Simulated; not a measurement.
# BeB2 (P6/mmm): further runs

The runs below take BeB2 through relaxation of cell and atoms, with r2SCAN.

Everything below comes from runs of the program. Logs are shortened: lines on timing, memory, paths and dates and some standing lists are left out, and cuts for length are marked.

### 1 Starting point

The structure is hexagonal, space group P6/mmm (No. 191). The conventional cell has a = 2.930 Å, b = 2.930 Å, c = 2.877 Å, α = 90.00°, β = 90.00°, γ = 120.00°. B (site symmetry -6m2) is surrounded by 3 B at 1.69 Å. Be (site symmetry 6/mmm) is surrounded by 12 B at 2.22 Å.

The cell comes from a database or a generator and needn't be the stable form of this composition.

### 2 Relaxation of cell and atoms, r2SCAN

Input file input.yaml:

```yaml
crystal:
  lattice:
    - [2.9296904481, 0.0, 0.0]
    - [-1.464845224, 2.5371863533, 0.0]
    - [0.0, 0.0, 2.877335]
  atoms:
    - { symbol: B, position: [0.6666666667, 0.3333333333, 0.5] }
    - { symbol: B, position: [0.3333333333, 0.6666666667, 0.5] }
    - { symbol: Be, position: [0.0, 0.0, 0.0] }
hamiltonian:
  xc: r2scan
  pseudopotentials: { kind: paw }
kpoints:
  mp_grid: { grid: [10, 10, 9] }
scf:
  occupations: { method: fermi_dirac, width: 0.05 }
output:
  forces: true
  stress: true
  eigenvalues: true
relax:
  f_tol: 0.01
  max_steps: 40
  cell: { stress_tol: 0.05 }
```

Potentials or basis: built-in PAW.

Started as:

```sh
$ dft run input.yaml --threads 2 --pin off --max-ram 5632MiB --backend cpu --events-out ev --progress --plain --runs-dir out
```

Output:

```text
Warning: RAYON_NUM_THREADS=2 ignored (pool sized by the plan → 2); use --threads N
Engine: dft, aarch64-unknown-linux-gnu
Pseudopotentials: kind: paw
Pseudopotential: B, paw, valence charge 3, recommended cutoff 500 eV (meta_gga), B.paw
Pseudopotential: Be, paw, valence charge 2, recommended cutoff 500 eV (meta_gga), Be.paw
Functional definition: r2SCAN
  parameter k0 = 0.174
  parameter k1 = 0.065
  parameter a1 = 4.9479
  exchange = r2scan_x(k0 = k0, k1 = k1, a1 = a1)
  correlation = r2scan_c
Crystal: 3 atoms, lattice volume = 21.388 Å³
Basis set: ecut = 500 eV, 539 PW (Γ), exchange–correlation on 96×96×96 points (64 copies of the dense FFT grid, shifted against one another)
Bands: 8, of which v1, the nominal top of the filled ones, is band 4 counted from 1 (3 counted from 0)
Symmetry: 24 space group operations
Space group: P6/mmm (ITA 191), of the structure as read, at distance tolerance 2.8e-5 Å
k-points: 70 of 900
Non-local potential: B, projectors of the file, l = 0: 2, l = 1: 2, l = 2: 1
Non-local potential: Be, projectors of the file, l = 0: 2, l = 1: 2, l = 2: 1
PAW form: soft (Blöchl's): semilocal exchange-correlation on the pseudo side does not see the compensation charge
PAW frozen core: B, regenerated for the run's functional (the file was generated under x = pbe(κ = 0.804, μ = 0.2195149727645171), c = pbe(β = 0.06672455060314922))
PAW frozen core: Be, regenerated for the run's functional (the file was generated under x = pbe(κ = 0.804, μ = 0.2195149727645171), c = pbe(β = 0.06672455060314922))
PAW one-centre angular grid: B, 302 points (default); XC on 160 Gauss nodes
PAW one-centre angular grid: Be, 302 points (default); XC on 255 of its mesh's 2635 points in the sphere
Initial density: superposition of atomic densities (neutral atoms: chi_scale 0, normalization atom), corrected by the library's trained network
Initial wavefunctions: pseudopotential atomic-orbital guess
Functional: x = r2scan, c = r2scan; τ floored in thin density (d = 2e-4 eV/Å³)
SCF iter   1: F=—  HF=-405.929957 eV  |F-HF|=—  |Δ(HF+E_count)|=         —  Δρ=6.04e-3  dr2=7.13e-3  dr2_τ=3.00e-1  ethr=1.77e-3  ⟨swp⟩=5.7  Hψ=4358  notcnv=0
preconditioner: auto → none  [metal: Δε(μ)=0.099 eV  Ē_g=13.301 eV  σ=0.050 eV  W_gap=0.44  n_scr=2 (ndim 8)  ℏωp=22.7 eV  f_vac=0.000  D(μ)=0.56/eV (n_scr^D=0)  sad-step TF]
SCF iter   2: F=—  HF=-406.013802 eV  |F-HF|=—  |Δ(HF+E_count)|=   8.38e-2  Δρ=4.68e-3  dr2=3.92e-3  dr2_τ=3.45e-5  ethr=8.91e-5  ⟨swp⟩=2.0  Hψ=1673  notcnv=0  defer=7
SCF iter   3: F=—  HF=-406.013251 eV  |F-HF|=—  |Δ(HF+E_count)|=   5.52e-4  Δρ=7.40e-4  dr2=1.27e-4  dr2_τ=2.29e-5  ethr=4.90e-5  ⟨swp⟩=3.0  Hψ=1045  notcnv=0  defer=7
SCF iter   4: F=—  HF=-406.013322 eV  |F-HF|=—  |Δ(HF+E_count)|=   7.19e-5  Δρ=6.65e-4  dr2=4.96e-5  dr2_τ=1.79e-6  ethr=1.58e-6  ⟨swp⟩=2.2  Hψ=795  notcnv=0  defer=7
SCF iter   5: F=—  HF=-406.013382 eV  |F-HF|=—  |Δ(HF+E_count)|=   5.91e-5  Δρ=5.29e-5  dr2=5.24e-7  dr2_τ=3.08e-8  ethr=6.20e-7  ⟨swp⟩=2.1  Hψ=809  notcnv=0  defer=7
SCF iter   6: F=-406.013382 eV  HF=-406.013382 eV  |F-HF|=5.20e-9  |Δ(HF+E_count)|=   3.29e-7  Δρ=4.65e-6  dr2=3.01e-9  dr2_τ=1.47e-10  ethr=1.25e-9  ⟨swp⟩=5.6  Hψ=2853  notcnv=0
SCF 1 converged in 6 iterations: F = -406.013382 eV  dr2 = 3.01e-9
relax step   1: F+E_penalty+E_count = -406.01338192 eV  Δ(F+E_penalty+E_count) = +0.000e0 eV  max|allowed force component| = 2.776e-17 eV/Å  Δτ_max = 0.0000 Å  P = -0.630 GPa  Ω = 21.388 Å³  (6 SCF iters, dr2 threshold 1.00e-7 eV, accepted)
Crystal: 3 atoms, lattice volume = 21.404 Å³
Basis set: ecut = 500 eV, 551 PW (Γ), exchange–correlation on 96×96×96 points (64 copies of the dense FFT grid, shifted against one another)
Initial density: handed on by an earlier stage of this run
Initial wavefunctions: those handed on with the density
iter 1 solved again at ethr=1.72e-6 eV; its pass at ethr=3.10e-3 eV (dr2=1.37e-4 eV) is discarded
SCF iter   1: F=—  HF=-406.013769 eV  |F-HF|=—  |Δ(HF+E_count)|=         —  Δρ=8.07e-4  dr2=1.47e-4  dr2_τ=1.98e-5  ethr=1.72e-6  ⟨swp⟩=2.3  Hψ=4787  notcnv=0
preconditioner: auto → none  [metal: Δε(μ)=0.070 eV  Ē_g=13.303 eV  σ=0.050 eV  W_gap=0.33  n_scr=2 (ndim 8)  ℏωp=22.7 eV  f_vac=0.000  D(μ)=0.62/eV (n_scr^D=2)]
SCF iter   2: F=—  HF=-406.013766 eV  |F-HF|=—  |Δ(HF+E_count)|=   2.90e-6  Δρ=2.38e-4  dr2=4.28e-6  dr2_τ=3.48e-7  ethr=1.72e-6  ⟨swp⟩=2.4  Hψ=761  notcnv=0
SCF iter   3: F=—  HF=-406.013769 eV  |F-HF|=—  |Δ(HF+E_count)|=   2.76e-6  Δρ=1.04e-4  dr2=7.60e-7  dr2_τ=4.45e-8  ethr=3.75e-9  ⟨swp⟩=5.3  Hψ=2917  notcnv=0
SCF iter   4: F=-406.013770 eV  HF=-406.013770 eV  |F-HF|=1.71e-10  |Δ(HF+E_count)|=   9.24e-7  Δρ=6.81e-6  dr2=1.20e-8  dr2_τ=1.96e-10  ethr=3.75e-9  ⟨swp⟩=5.1  Hψ=2837  notcnv=0
SCF 2 converged in 4 iterations: F = -406.013770 eV  dr2 = 1.20e-8
relax step   2: F+E_penalty+E_count = -406.01376997 eV  Δ(F+E_penalty+E_count) = -3.881e-4 eV  max|allowed force component| = 1.850e-17 eV/Å  Δτ_max = 0.0000 Å  P = -0.178 GPa  Ω = 21.404 Å³  energy of the carried Pulay correction = -1.018e-6 eV  (4 SCF iters, dr2 threshold 3.00e-7 eV, accepted)
Crystal: 3 atoms, lattice volume = 21.387 Å³
iter 1 solved again at ethr=9.64e-8 eV; its pass at ethr=3.10e-3 eV (dr2=7.71e-6 eV) is discarded
SCF iter   1: F=—  HF=-406.013888 eV  |F-HF|=—  |Δ(HF+E_count)|=         —  Δρ=2.06e-4  dr2=8.43e-6  dr2_τ=1.57e-6  ethr=9.64e-8  ⟨swp⟩=2.4  Hψ=4779  notcnv=0
preconditioner: auto → none  [metal: Δε(μ)=0.081 eV  Ē_g=13.304 eV  σ=0.050 eV  W_gap=0.38  n_scr=2 (ndim 8)  ℏωp=22.7 eV  f_vac=0.000  D(μ)=0.60/eV (n_scr^D=2)]
SCF iter   2: F=—  HF=-406.013893 eV  |F-HF|=—  |Δ(HF+E_count)|=   5.21e-6  Δρ=7.20e-5  dr2=3.61e-7  dr2_τ=2.65e-8  ethr=9.64e-8  ⟨swp⟩=2.3  Hψ=784  notcnv=0
SCF iter   3: F=-406.013894 eV  HF=-406.013894 eV  |F-HF|=1.11e-7  |Δ(HF+E_count)|=   3.77e-7  Δρ=3.40e-5  dr2=8.07e-8  dr2_τ=4.12e-9  ethr=3.75e-9  ⟨swp⟩=4.9  Hψ=2712  notcnv=0
SCF 3 converged in 3 iterations: F = -406.013894 eV  dr2 = 8.07e-8
relax step   3: F+E_penalty+E_count = -406.01389386 eV  Δ(F+E_penalty+E_count) = -1.239e-4 eV  max|allowed force component| = 1.850e-17 eV/Å  Δτ_max = 0.0000 Å  P = -0.216 GPa  Ω = 21.387 Å³  energy of the carried Pulay correction = +1.762e-8 eV  (3 SCF iters, dr2 threshold 3.00e-7 eV, accepted)
Crystal: 3 atoms, lattice volume = 21.363 Å³
iter 1 solved again at ethr=4.92e-8 eV; its pass at ethr=3.10e-3 eV (dr2=3.94e-6 eV) is discarded
SCF iter   1: F=—  HF=-406.013908 eV  |F-HF|=—  |Δ(HF+E_count)|=         —  Δρ=1.15e-4  dr2=3.85e-6  dr2_τ=2.14e-6  ethr=4.92e-8  ⟨swp⟩=1.0  Hψ=4497  notcnv=0
preconditioner: auto → none  [metal: Δε(μ)=0.081 eV  Ē_g=13.315 eV  σ=0.050 eV  W_gap=0.38  n_scr=2 (ndim 8)  ℏωp=22.7 eV  f_vac=0.000  D(μ)=0.60/eV (n_scr^D=2)]
SCF iter   2: F=—  HF=-406.013912 eV  |F-HF|=—  |Δ(HF+E_count)|=   3.65e-6  Δρ=4.08e-5  dr2=2.65e-7  dr2_τ=1.26e-8  ethr=4.81e-8  ⟨swp⟩=2.1  Hψ=796  notcnv=0
SCF iter   3: F=-406.013912 eV  HF=-406.013912 eV  |F-HF|=3.52e-8  |Δ(HF+E_count)|=   2.84e-7  Δρ=1.47e-5  dr2=2.06e-8  dr2_τ=6.98e-10  ethr=1.63e-9  ⟨swp⟩=5.1  Hψ=2857  notcnv=0
SCF 4 converged in 3 iterations: F = -406.013912 eV  dr2 = 2.06e-8
relax step   4: F+E_penalty+E_count = -406.01391196 eV  Δ(F+E_penalty+E_count) = -1.811e-5 eV  max|allowed force component| = 2.313e-17 eV/Å  Δτ_max = 0.0000 Å  P = -0.008 GPa  Ω = 21.363 Å³  energy of the carried Pulay correction = +1.472e-6 eV  (3 SCF iters, dr2 threshold 1.31e-7 eV, accepted)
Initial wavefunctions: pseudopotential atomic-orbital guess (no wavefunctions were taken with the density)
iter 1 solved again at ethr=1.75e-8 eV; its pass at ethr=3.10e-3 eV (dr2=1.40e-6 eV) is discarded
SCF iter   1: F=—  HF=-406.013911 eV  |F-HF|=—  |Δ(HF+E_count)|=         —  Δρ=1.45e-5  dr2=2.03e-8  dr2_τ=8.44e-10  ethr=1.75e-8  ⟨swp⟩=3.3  Hψ=6002  notcnv=0
preconditioner: auto → none  [metal: Δε(μ)=0.082 eV  Ē_g=13.314 eV  σ=0.050 eV  W_gap=0.38  n_scr=2 (ndim 8)  ℏωp=22.7 eV  f_vac=0.000  D(μ)=0.60/eV (n_scr^D=2)]
SCF iter   2: F=—  HF=-406.013911 eV  |F-HF|=—  |Δ(HF+E_count)|=   2.68e-8  Δρ=8.07e-6  dr2=6.33e-9  dr2_τ=2.12e-10  ethr=2.54e-10  ⟨swp⟩=2.2  Hψ=769  notcnv=0
SCF iter   3: F=—  HF=-406.013911 eV  |F-HF|=—  |Δ(HF+E_count)|=   1.31e-8  Δρ=4.99e-7  dr2=4.24e-11  dr2_τ=5.44e-12  ethr=7.91e-11  ⟨swp⟩=2.0  Hψ=830  notcnv=0
SCF iter   4: F=-406.013911 eV  HF=-406.013911 eV  |F-HF|=6.37e-12  |Δ(HF+E_count)|=  2.77e-11  Δρ=1.38e-7  dr2=2.36e-12  dr2_τ=1.36e-13  ethr=1.00e-12  ⟨swp⟩=5.3  Hψ=2016  notcnv=0
SCF 5 converged in 4 iterations: F = -406.013911 eV  dr2 = 2.36e-12
relax step   5: F+E_penalty+E_count = -406.01391091 eV  Δ(F+E_penalty+E_count) = +1.049e-6 eV  max|allowed force component| = 9.252e-18 eV/Å  Δτ_max = 0.0000 Å  P = -0.009 GPa  Ω = 21.363 Å³  stress off target by 1.08e-2 GPa  SCF on the basis re-selected at this cell (its energy is not comparable with the rows above)  (4 SCF iters)
basis re-selected at this cell: Δ(F+E_penalty+E_count) = +1.049e-6 eV, ΔP = -0.001 GPa vs the last step (what re-selecting the basis moved, of the pressure what is left beyond the Pulay correction that the steps carried, after the strain that the cell walked since its last selection, with what the two solves' SCF thresholds leave and, on support functions, any second-order correction that the steps lacked; it is no measure of the basis error at this ecutwfc). This SCF's stress stands 1.08e-2 GPa from its target on what of the cell is left free (relax.cell.stress_tol is 5.00e-2 GPa) and its largest allowed force component is 9.25e-18 eV/Å (relax.f_tol is 1.00e-2 eV/Å): within both
SCF converged after 4 iterations
Free energy (F): -406.013911 eV
Harris-Foulkes:  -406.013911 eV  (|F-HF|=6.37e-12)
Internal energy: -406.009158 eV  (E = F + TS)
E sigma→0 (E₀):  -406.011534 eV
Entropy (-TS):   -0.004753 eV (-1.584 meV/atom)
Fermi energy:    9.692888 eV
--- Per-component energies (eV) ---
  E_band       = 26.266237
  E_kinetic    = 119.588454
  E_local      = -39.107130  (includes V_loc(G=0)·N_el)
  E_nonlocal   = 26.443878
  E_hartree    = 13.468593
  E_xc         = -82.197120
  E_vxc        = -106.001586  (∫ρ·V_xc dr)
  E_paw        = -220.882693  (= ΣΔE_a)
  E_vpaw       = -6.733218  (= ΣTr[D̂ρ^β])
  E_aug_tail   = -0.000003  (compensation charges beyond the density's cutoff)
  E_vtau       = 5.138664  (kinetic-family band-sum trace: ∫τ·v_τ [+ j·A + Jᵃ·Aᵃ] dr)
  E_ewald      = -223.274225
  E_core_change = -0.048911  (= ΣΔE_core)
  E_smearing   = -0.004753  (= −TS)
  E_closure    = 0.000000  (closes the sum)
  Σ components = -406.013911   (vs F -406.013911, Δ=0.00e0)
--- Forces (eV/Å), atoms counted from 1 ---
  atom   1  B     -0.00000000     0.00000000    -0.00000000
  atom   2  B      0.00000000     0.00000000     0.00000000
  atom   3  Be     0.00000000     0.00000000     0.00000000
  max |Σ_I F_I| component: 4.63e-18 eV/Å
--- Stress (GPa, compression-positive) ---
       -0.008242      -0.000000       0.000000
       -0.000000      -0.008242       0.000000
        0.000000       0.000000      -0.010763
  P = ⅓ Tr σ = -0.0091 GPa (-0.091 kbar)
--- Band table (eV; the first three rows and the last of 70) ---
  k-point 0: bands = ["-5.8667", "7.2042", "9.5044", "9.5044", "13.6449", "13.6449", "15.2659", "19.6729"]
  k-point 1: bands = ["-5.6951", "6.0408", "9.5974", "9.5974", "13.8616", "13.8616", "16.8170", "19.5766"]
  k-point 2: bands = ["-5.1922", "3.8469", "9.8448", "9.8448", "14.5074", "14.5074", "19.3500", "20.0420"]
  k-point 69: bands = ["1.3264", "3.0223", "3.1178", "5.1390", "6.8161", "12.0294", "20.0689", "23.5255"]
--- Relaxed structure (4 steps of the walk, 4 accepted, 1 SCFs on fresh bases) ---
  F+E_penalty+E_count = -406.01391091 eV   max|allowed force component| = 9.252e-18 eV/Å   (the final SCF, on the basis selected at the relaxed cell)
  cell:  # Å, volume = 21.3630 Å³
    - [2.9245254726160907, -2.881663662307021e-11, -3.27334881482249e-31]
    - [-1.4622627362830896, 2.5327133533146347, 2.8769680591649294e-20]
    - [0.0, 3.2626696418011494e-20, 2.884170925003713]
  atoms:
    - { symbol: B, position: [0.6666666666666666, 0.33333333333333326, 0.5] }
    - { symbol: B, position: [0.3333333333333333, 0.6666666666666665, 0.5] }
    - { symbol: Be, position: [2.7037859528161194e-35, -5.2713958060241446e-36, 0.0] }
```

Run time: 4.7 s. Hardware: 2 threads of Arm Neoverse V2, shared host; peak memory 0.35 GiB.

Results:

```yaml
Free_energy: -406.0139 eV
Relaxed_volume: 7.12 Å³/atom
Relaxed_cell: a = 2.925 Å, b = 2.925 Å, c = 2.884 Å, α = 90.00°, β = 90.00°, γ = 120.00°
Space_group_after_relaxing_to_0.05_Å: P6/mmm (No. 191)
Energy_gained_by_relaxing: 0.2 meV/atom
Ionic_steps: 5
Pressure_after_relaxing: 0.0 GPa
Band_gap_on_the_k_mesh: none (metal or under the smearing width)
```

The path:
```
step  energy change (eV)  largest force (eV/Å)  volume (Å³)
   1              0.0000                0.0000        21.39
   2             -0.0004                0.0000        21.40
   3             -0.0005                0.0000        21.39
   4             -0.0005                0.0000        21.36
   5             -0.0005                0.0000        21.36
```

Final structure:
```
B Be
1.0
     2.92453    0.00000    0.00000
    -1.46226    2.53271    0.00000
     0.00000    0.00000    2.88417
B Be
2 1
Direct
  0.66667 0.33333 0.50000
  0.33333 0.66667 0.50000
  0.00000 0.00000 0.00000
```

Caveat: the plane-wave basis is chosen anew once the cell has moved, so the energies of steps on either side of that aren't comparable; the PAW data sets come from PBE, with cores solved anew for the run's functional, which leaves a small shift of forces and pressure.

### 3 Relaxation of cell and atoms, r2SCAN, target pressure 2 GPa, at which the enthalpy is minimised

input.yaml: that of step 2 with these lines changed.

```diff
@@ -23,2 +23,2 @@
   max_steps: 40
-  cell: { stress_tol: 0.05 }
+  cell: { stress_tol: 0.05, p_target: 2.0 }
```

Potentials or basis: built-in PAW.

Started as:

```sh
$ dft run input.yaml --threads 2 --pin off --max-ram 5632MiB --backend cpu --events-out ev --progress --plain --runs-dir out
```

Wall time 4.8 s (2 threads of Arm Neoverse V2, shared host); peak memory 0.35 GiB.

It converged, with:

- Free energy: -406.0125 eV
- Relaxed volume: 7.04 Å³/atom
- Relaxed cell: a = 2.916 Å, b = 2.916 Å, c = 2.869 Å, α = 90.00°, β = 90.00°, γ = 120.00°
- Space group after relaxing (to 0.05 Å): P6/mmm (No. 191)
- Energy change on relaxing (the enthalpy is what falls): +0.3 meV/atom
- Ionic steps: 4
- Pressure after relaxing: 2.0 GPa
- Band gap on the k mesh: none (metal or under the smearing width)

Step by step:
| step | energy change (eV) | largest force (eV/Å) | volume (Å³) |
| --- | --- | --- | --- |
| 1 | 0.0000 | 0.0000 | 21.39 |
| 2 | -0.0002 | 0.0000 | 21.26 |
| 3 | 0.0009 | 0.0000 | 21.13 |
| 4 | 0.0009 | 0.0000 | 21.13 |

Final structure:
```
B Be
1.0
     2.91646    0.00000    0.00000
    -1.45823    2.52573    0.00000
     0.00000    0.00000    2.86899
B Be
2 1
Direct
  0.66667 0.33333 0.50000
  0.33333 0.66667 0.50000
  0.00000 0.00000 0.00000
```

Levels at points of the mesh, in eV from the Fermi level:
```tsv
k point	band 1	band 2	band 3	band 4	band 5	band 6	band 7	band 8
(0.00, 0.00, 0.00)	-15.64	-2.46	-0.19	-0.19	3.95	3.95	5.69	10.07
(0.00, -0.50, 0.00)	-11.30	-10.42	-4.14	2.52	4.18	4.24	7.91	10.17
```

Caveat: the plane-wave basis is chosen anew once the cell has moved, so the energies of steps on either side of that aren't comparable; the PAW data sets come from PBE, with cores solved anew for the run's functional, which leaves a small shift of forces and pressure.

### 4 Relaxation of cell and atoms, r2SCAN, target pressure 5 GPa, at which the enthalpy is minimised

input.yaml: that of step 3 with these lines changed.

```diff
@@ -23,2 +23,2 @@
   max_steps: 40
-  cell: { stress_tol: 0.05, p_target: 2.0 }
+  cell: { stress_tol: 0.05, p_target: 5.0 }
```

Started as:

```sh
$ dft run input.yaml --threads 2 --pin off --max-ram 5632MiB --backend cpu --events-out ev --progress --plain --runs-dir out
```

Run time: 5.5 s. Hardware: 2 threads of Arm Neoverse V2, shared host; peak memory 0.35 GiB.

The run converged. Its results:

```
Free energy                                            : -406.0055 eV
Relaxed volume                                         : 6.94 Å³/atom
Relaxed cell                                           : a = 2.905 Å, b = 2.905 Å, c = 2.847 Å, α = 90.00°, β = 90.00°, γ = 120.00°
Space group after relaxing (to 0.05 Å)                 : P6/mmm (No. 191)
Energy change on relaxing (the enthalpy is what falls) : +2.6 meV/atom
Ionic steps                                            : 6
Pressure after relaxing                                : 5.0 GPa
Band gap on the k mesh                                 : none (metal or under the smearing width)
```

Step by step:
```csv
step,energy change (eV),largest force (eV/Å),volume (Å³)
1,0.0000,0.0000,21.39
2,0.0024,0.0000,21.04
3,0.0080,0.0000,20.81
4,0.0084,0.0000,20.80
5,0.0079,0.0000,20.81
6,0.0079,0.0000,20.81
```

Final structure:
```
B Be
1.0
     2.90512    0.00000    0.00000
    -1.45256    2.51591    0.00000
     0.00000    0.00000    2.84708
B Be
2 1
Direct
  0.66667 0.33333 0.50000
  0.33333 0.66667 0.50000
  0.00000 0.00000 0.00000
```

Levels at points of the mesh, in eV from the Fermi level:
```csv
k point,band 1,band 2,band 3,band 4,band 5,band 6,band 7,band 8
"(0.00, 0.00, 0.00)",-15.75,-2.41,-0.20,-0.20,3.94,3.94,5.87,10.19
"(0.00, -0.50, 0.00)",-11.39,-10.51,-4.20,2.60,4.27,4.28,8.10,10.39
```

Caveat: the plane-wave basis is chosen anew once the cell has moved, so the energies of steps on either side of that aren't comparable; the PAW data sets come from PBE, with cores solved anew for the run's functional, which leaves a small shift of forces and pressure.

### 5 Relaxation of cell and atoms, r2SCAN, target pressure 10 GPa, at which the enthalpy is minimised

input.yaml: that of step 4 with these lines changed.

```diff
@@ -23,2 +23,2 @@
   max_steps: 40
-  cell: { stress_tol: 0.05, p_target: 5.0 }
+  cell: { stress_tol: 0.05, p_target: 10.0 }
```

Started as:

```sh
$ dft run input.yaml --threads 2 --pin off --max-ram 5632MiB --backend cpu --events-out ev --progress --plain --runs-dir out
```

Run time: 6.5 s. Hardware: 2 threads of Arm Neoverse V2, shared host; peak memory 0.35 GiB.

Results (log left out):

```
Free energy                                            : -405.9820 eV
Relaxed volume                                         : 6.77 Å³/atom
Relaxed cell                                           : a = 2.888 Å, b = 2.888 Å, c = 2.812 Å, α = 90.00°, β = 90.00°, γ = 120.00°
Space group after relaxing (to 0.05 Å)                 : P6/mmm (No. 191)
Energy change on relaxing (the enthalpy is what falls) : +10.5 meV/atom
Ionic steps                                            : 7
Pressure after relaxing                                : 10.0 GPa
Band gap on the k mesh                                 : none (metal or under the smearing width)
```

The path:
| step | energy change (eV) | largest force (eV/Å) | volume (Å³) |
| --- | --- | --- | --- |
| 1 | 0.0000 | 0.0000 | 21.39 |
| 2 | 0.0135 | 0.0000 | 20.68 |
| 3 | 0.0349 | 0.0000 | 20.27 |
| 4 | 0.0326 | 0.0000 | 20.29 |
| 5 | 0.0315 | 0.0000 | 20.30 |
| 6 | 0.0314 | 0.0000 | 20.31 |
| 7 | 0.0314 | 0.0000 | 20.31 |

Final structure:
```xyz
3
Lattice="2.8878 0.0000 0.0000 -1.4439 2.5009 0.0000 0.0000 0.0000 2.8116" Properties=species:S:1:pos:R:3 pbc="T T T"
B     1.4439    0.8336    1.4058
B     0.0000    1.6672    1.4058
Be    0.0000    0.0000    0.0000
```

Levels at points of the mesh, in eV from the Fermi level:
```csv
k point,band 2,band 3,band 4,band 5,band 6,band 7
"(0.00, 0.00, 0.00)",-2.33,-0.23,-0.23,3.91,3.91,6.16
"(0.00, -0.50, 0.00)",-10.66,-4.31,2.74,4.31,4.45,8.40
```

Caveat: the plane-wave basis is chosen anew once the cell has moved, so the energies of steps on either side of that aren't comparable; the PAW data sets come from PBE, with cores solved anew for the run's functional, which leaves a small shift of forces and pressure.

(Continued in part 2 of 2.)
